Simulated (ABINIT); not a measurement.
# MgTe (P6_3mc) in ABINIT: notebook

The runs below take MgTe through relaxation of cell and atoms, with LDA, PBEsol.

Program: ABINIT 10.8.3 (patched build). These are calculated values, not measurements. Logs are shortened: lines on timing, memory, paths and dates and some standing lists are left out, and cuts for length are marked. The log counts tension as positive stress, the text compression.

### Step 1. The crystal as given

It takes space group P6_3mc (No. 186, hexagonal). Conventional cell: a = 4.520 Å, b = 4.520 Å, c = 7.330 Å, α = 90.00°, β = 90.00°, γ = 120.00°. Te (site symmetry 3m) has 4 Mg at 2.74 to 2.82 Å as nearest neighbours. Mg (site symmetry 3m) is surrounded by 4 Te at 2.74 to 2.82 Å.

### Step 2. Relaxation of cell and atoms, LDA

Input file run.abi:

```
# Pseudopotentials
pp_dirpath "./"
pseudos "Te.LDA_PW-JTH.xml, Mg.LDA_PW-JTH.xml"

# Structure
acell 3*1.0
rprim
     8.5415620833     0.0000000000     0.0000000000
    -4.2707810417     7.3972097521     0.0000000000
     0.0000000000     0.0000000000    13.8516924935
ntypat 2
znucl 52 12
natom 4
typat 1 1 2 2
xcart
     2.2600000002     1.3048116082     6.4870500000
    -0.0000000002     2.6096232169     2.8220500000
     2.2600000002     1.3048116082     3.6650000000
    -0.0000000002     2.6096232169     0.0000000000 Angstrom
chkprim 0
chksymtnons 0
tolsym 1.0e-6

# Plane-wave basis
ecut 19.0
pawecutdg 38.0

# k points
kptopt 1
ngkpt 7 7 4
nshiftk 1
shiftk 0.0 0.0 0.0

# Exchange and correlation
ixc 7

# Bands and occupations
nband 20
occopt 3
tsmear 0.05 eV

# SCF cycle
nstep 100
tolvrs 1.0e-9

# Output
iomode 3
prtwf 0
prtden 0
prteig 0
prtebands 0
enunit 1

# Relaxation
ionmov 2
ntime 60
tolmxf 0.0005
optcell 2
dilatmx 1.08
ecutsm 0.5
```

Potentials or basis: JTH PAW LDA v2.0.

Run with:

```console
$ abinit run.abi > log 2>&1
```

run.abo:

```text
.Version 10.8.3 of ABINIT
 Symmetries : space group P6_3 m c (#186); Bravais hP (primitive hexag.)
================================================================================
 Values of the parameters that define the memory need of the present run
     intxc =       0    ionmov =       2      iscf =      17    lmnmax =       8
     lnmax =       4     mgfft =      60  mpssoang =       2    mqgrid =    4152
     natom =       4  nloc_mem =       2    nspden =       1   nspinor =       1
    nsppol =       1      nsym =      12    n1xccc =       1    ntypat =       2
    occopt =       3   xclevel =       1
       mpw =        4397          nfft =       96000          nkpt =          24
 PAW method is used; the additional fine FFT grid is defined by:
   mgfftf=        90    nfftf =    262440
================================================================================
================================================================================

--------------------------------------------------------------------------------
------------- Echo of variables that govern the present computation ------------
--------------------------------------------------------------------------------
 -outvars: echo values of preprocessed input variables --------
            acell      1.0000000000E+00  1.0000000000E+00  1.0000000000E+00 Bohr
              amu      1.27600000E+02  2.43050000E+01
          chkprim           0
      chksymtnons           0
          dilatmx      1.08000000E+00
             ecut      1.90000000E+01 Hartree
           ecutsm      5.00000000E-01 Hartree
           enunit           1
           ionmov           2
              ixc           7
         kptrlatt        7    0    0      0    7    0      0    0    4
          kptrlen      5.54067700E+01
            natom           4
            nband          20
            ngfft          40      40      60
          ngfftdg          54      54      90
             nkpt          24
            nstep         100
             nsym          12
            ntime          60
           ntypat           2
           occopt           3
          optcell           2
        pawecutdg      3.80000000E+01 Hartree
           prtden           0
        prtebands           0
           prteig           0
            prtwf           0
            rprim      8.5415620833E+00  0.0000000000E+00  0.0000000000E+00
                      -4.2707810417E+00  7.3972097521E+00  0.0000000000E+00
                       0.0000000000E+00  0.0000000000E+00  1.3851692493E+01
          spgroup         186
           tolmxf      5.00000000E-04
           tolsym      1.00000000E-06
           tolvrs      1.00000000E-09
           tsmear      1.83746611E-03 Hartree
            typat      1  1  2  2
           useylm           1
           xangst      2.2599999992E+00  1.3048116088E+00  6.4870499975E+00
                       7.6331667927E-10  2.6096232163E+00  2.8220500000E+00
                       2.2599999992E+00  1.3048116088E+00  3.6649999975E+00
                       7.6331667927E-10  2.6096232163E+00  0.0000000000E+00
            xcart      4.2707810431E+00  2.4657365866E+00  1.2258747860E+01
                       1.4424594712E-09  4.9314731706E+00  5.3329016136E+00
                       4.2707810431E+00  2.4657365866E+00  6.9258462467E+00
                       1.4424594712E-09  4.9314731706E+00  0.0000000000E+00
             xred      6.6666666701E-01  3.3333333367E-01  8.8500000026E-01
                       3.3333333368E-01  6.6666666701E-01  3.8500000026E-01
                       6.6666666701E-01  3.3333333367E-01  5.0000000000E-01
                       3.3333333368E-01  6.6666666701E-01  0.0000000000E+00
            znucl       52.00000   12.00000

================================================================================

 chkinp: Checking input parameters for consistency.

================================================================================
== DATASET  1 ==================================================================

--- !DatasetInfo
iteration_state: {dtset: 1, }
dimensions: {natom: 4, nkpt: 24, mband: 20, nsppol: 1, nspinor: 1, nspden: 1, mpw: 4397, }
cutoff_energies: {ecut:  19.0, pawecutdg:  38.0, }
electrons: {nelect:   3.20000000E+01, charge:   0.00000000E+00, occopt:   3.00000000E+00, tsmear:   1.83746611E-03, }
meta: {optdriver: 0, ionmov: 2, optcell: 2, iscf: 17, paral_kgb: 0, }
...

 Exchange-correlation functional for the present dataset will be:
  LDA: Perdew-Wang 92 LSD fit to Ceperley-Alder data - ixc=7
  J.P.Perdew and Y.Wang, PRB 45, 13244 (1992)

 Real(R)+Recip(G) space primitive vectors, cartesian coordinates (Bohr,Bohr^-1):
 R(1)=  8.5415621  0.0000000  0.0000000  G(1)=  0.1170746  0.0675931  0.0000000
 R(2)= -4.2707810  7.3972098  0.0000000  G(2)=  0.0000000  0.1351861  0.0000000
[... 41 lines left out ...]

---SELF-CONSISTENT-FIELD CONVERGENCE--------------------------------------------
[... 661 lines left out ...]
 Difference of energy with previous step (new-old):
           Absolute (Ha)=-3.30119E-05
           Relative     =-2.29312E-07

 At Broyd/MD step   6, gradients are converged :
  max grad (force/stress) = 4.8573E-04 < tolmxf= 5.0000E-04 ha/bohr (free atoms)

================================================================================

 ----iterations are completed or convergence reached----

 Mean square residual over all n,k,spin=   11.719E-11; max=  33.296E-09
 reduced coordinates (array xred) for    4 atoms
       0.666666667010      0.333333333675      0.881707414723
       0.333333333677      0.666666667008      0.381707414723
       0.666666667010      0.333333333675      0.503292585538
       0.333333333677      0.666666667008      0.003292585538
 rms dE/dt=  3.9610E-03; max dE/dt=  8.1122E-03; dE/dt below (all hartree)
    1       0.000000000000     -0.000000000000      0.008112219076
    2      -0.000000000000     -0.000000000000      0.008112219076
    3       0.000000000000      0.000000000000     -0.005322463118
    4       0.000000000000      0.000000000000     -0.005322463118

 cartesian coordinates (angstrom) at end:
    1      2.25961578637485     1.30458978341312     6.45244933747241
    2      0.00000000076319     2.60917956548905     2.79338441994685
    3      2.25961578637485     1.30458978341312     3.68316048598616
    4      0.00000000076319     2.60917956548905     0.02409556846062

 cartesian forces (hartree/bohr) at end:
    1      0.00000000000000     0.00000000000000    -0.00048573391072
    2      0.00000000000000     0.00000000000000    -0.00048573391072
    3      0.00000000000000     0.00000000000000     0.00048573391072
    4     -0.00000000000000    -0.00000000000000     0.00048573391072
 frms,max,avg= 2.8043860E-04 4.8573391E-04   0.000E+00  0.000E+00 -1.009E-04 h/b

 cartesian forces (eV/Angstrom) at end:
    1      0.00000000000000     0.00000000000000    -0.02497744194975
    2      0.00000000000000     0.00000000000000    -0.02497744194975
    3      0.00000000000000     0.00000000000000     0.02497744194975
    4     -0.00000000000000    -0.00000000000000     0.02497744194975
 frms,max,avg= 1.4420733E-02 2.4977442E-02   0.000E+00  0.000E+00 -5.187E-03 e/A
 length scales=  8.540109969135  8.540109969125 13.829261142081 bohr
              =  4.519231571206  4.519231571201  7.318129835051 angstroms
 Fermi (or HOMO) energy (eV) =  -2.91066   Average Vxc (eV)=  -8.23639
 Eigenvalues (   eV  ) for nkpt=  24  k points:
 kpt#   1, nband= 20, wtk=  0.00510, kpt=  0.0000  0.0000  0.0000 (reduced coord)
 -78.46025  -78.46024  -45.87572  -45.87513  -45.87360  -45.87360  -45.87357  -45.87357
 -14.60763  -13.94831   -7.56714   -4.69358   -4.69358   -4.17932   -4.17932   -4.12559
  -1.72989   -1.27634    1.10852    1.10852
 prteigrs : prtvol=0 or 1, do not print more k-points.

--- !EnergyTerms
iteration_state     : {dtset: 1, itime: 6, icycle: 1, }
comment             : Components of total free energy in Hartree
kinetic             :  1.19478278847135E+01
hartree             :  4.03984744509395E+01
xc                  : -1.05881272471385E+01
Ewald energy        : -5.96774526683680E+01
psp_core            :  8.78566931065258E+00
local_psp           : -1.15071905520218E+02
PAW spherical_terms : -1.97549375715106E+01
internal            : -1.43960451360929E+02
'-kT*entropy'       : -6.70645421225015E-14
total_energy        : -1.43960451360929E+02
total_energy_eV     : -3.91736344612800E+03
...

--- !EnergyTermsDC
iteration_state     : {dtset: 1, itime: 6, icycle: 1, }
comment             : '"Double-counting" decomposition of free energy'
band_energy         : -3.63632391769751E+01
Ewald energy        : -5.96774526683680E+01
psp_core            :  8.78566931065258E+00
xc_dc               : -4.17579974591826E+01
PAW spherical_terms : -1.49474263668515E+01
internal            : -1.43960446360725E+02
'-kT*entropy'       : -6.70645421225015E-14
total_energy_dc     : -1.43960446360725E+02
total_energy_dc_eV  : -3.91736331006551E+03
...

--- !EnergyTermsWithPAWCore
iteration_state     : {dtset: 1, itime: 6, icycle: 1, }
comment             : 'Components of total free energy, including PAW core contributions'
Total energy        : -1.39771419174057E+04
Total energy DC     : -1.39771419124055E+04
Total energy (eV)   : -3.80337407329417E+05
Total energy DC (eV): -3.80337407193355E+05
...

 rms coord change=  1.9010E-03   atom, delta coord (reduced):
     1        0.000000000000      0.000000000000     -0.003292585538
     2        0.000000000000      0.000000000000     -0.003292585538
     3        0.000000000000      0.000000000000      0.003292585538
     4        0.000000000000      0.000000000000      0.003292585538

 Cartesian components of stress tensor (hartree/bohr^3)
  sigma(1 1)= -9.37636622E-07  sigma(3 2)=  0.00000000E+00
  sigma(2 2)= -9.37636514E-07  sigma(3 1)=  0.00000000E+00
  sigma(3 3)= -7.42360628E-08  sigma(2 1)=  6.79795613E-14

-Cartesian components of stress tensor (GPa)         [Pressure=  1.9119E-02 GPa]
- sigma(1 1)= -2.75862218E-02  sigma(3 2)=  0.00000000E+00
- sigma(2 2)= -2.75862187E-02  sigma(3 1)=  0.00000000E+00
- sigma(3 3)= -2.18410037E-03  sigma(2 1)=  2.00002774E-09

== END DATASET(S) ==============================================================
================================================================================

 -outvars: echo values of variables after computation  --------
            acell      8.5401099691E+00  8.5401099691E+00  1.3829261142E+01 Bohr
           etotal     -1.4396044636E+02
            fcart      1.2611759019E-28  3.6407012323E-28 -4.8573391072E-04
                       2.5223518038E-28  5.8251219717E-28 -4.8573391072E-04
                       0.0000000000E+00  0.0000000000E+00  4.8573391072E-04
                      -3.7835277057E-28 -9.4658232040E-28  4.8573391072E-04
            rprim      1.0000000000E+00  0.0000000000E+00  0.0000000000E+00
                      -5.0000000001E-01  8.6602540378E-01  0.0000000000E+00
                       0.0000000000E+00  0.0000000000E+00  1.0000000000E+00
           strten     -9.3763662225E-07 -9.3763651420E-07 -7.4236062814E-08
                       0.0000000000E+00  0.0000000000E+00  6.7979561293E-14
           xangst      2.2596157864E+00  1.3045897834E+00  6.4524493375E+00
                       7.6318698312E-10  2.6091795655E+00  2.7933844199E+00
                       2.2596157864E+00  1.3045897834E+00  3.6831604860E+00
                       7.6318698312E-10  2.6091795655E+00  2.4095568461E-02
             xred      6.6666666701E-01  3.3333333367E-01  8.8170741472E-01
                       3.3333333368E-01  6.6666666701E-01  3.8170741472E-01
                       6.6666666701E-01  3.3333333367E-01  5.0329258554E-01
                       3.3333333368E-01  6.6666666701E-01  3.2925855381E-03
 Calculation completed.
```

Run time: 7.2 min. Hardware: 1 thread of AMD EPYC 7R43 (Zen 3), shared host; peak memory 0.17 GiB.

What came out:

```yaml
Free_energy: -3917.3633 eV
Relaxed_volume: 32.36 Å³/atom
Relaxed_cell: a = 4.519 Å, b = 4.519 Å, c = 7.318 Å, α = 90.00°, β = 90.00°, γ = 120.00°
Space_group_after_relaxing_to_0.05_Å: P6_3mc (No. 186)
Energy_gained_by_relaxing: 3.3 meV/atom
Ionic_steps: 6
Pressure_after_relaxing: 0.0 GPa
Largest_force_after_relaxing: 0.025 eV/Å
Band_gap_on_the_k_mesh: 2.40 eV, direct
Valence_electrons_inside_the_program's_atomic_spheres: Te 3.25; Mg 8.22
```

Forces in eV/Å, atoms in the order of the input:
```
Te   0.000  0.000 -0.025
Te   0.000  0.000 -0.025
Mg   0.000  0.000  0.025
Mg   0.000  0.000  0.025
```

The path:
```tsv
step	energy change (eV)	largest force (eV/Å)	pressure (GPa)	volume (Å³)
1	0.0000	0.2236	-0.03	129.69
2	-0.0027	0.2020	-0.03	129.68
3	-0.0118	0.0065	-0.01	129.56
4	-0.0121	0.0212	-0.01	129.57
5	-0.0121	0.0228	-0.01	129.56
6	-0.0130	0.0250	0.02	129.44
```

Final structure:
```xyz
4
Lattice="4.5192 0.0000 0.0000 -2.2596 3.9138 0.0000 0.0000 0.0000 7.3181" Properties=species:S:1:pos:R:3 pbc="T T T"
Te    2.2596    1.3046    6.4524
Te    0.0000    2.6092    2.7934
Mg    2.2596    1.3046    3.6832
Mg    0.0000    2.6092    0.0241
```

Levels at points of the mesh, in eV from the valence-band top:
```tsv
k point	band 14	band 15	band 16	band 17	band 18	band 19
(0.00, 0.00, 0.00)	-0.05	-0.05	0.00	2.40	2.85	5.23
(0.00, 0.00, 0.50)	-0.33	-0.33	-0.33	3.38	3.38	5.49
```

Caveat: spin-orbit coupling is left out, which moves the levels of the heavy elements.

[end of part 1 of 2]
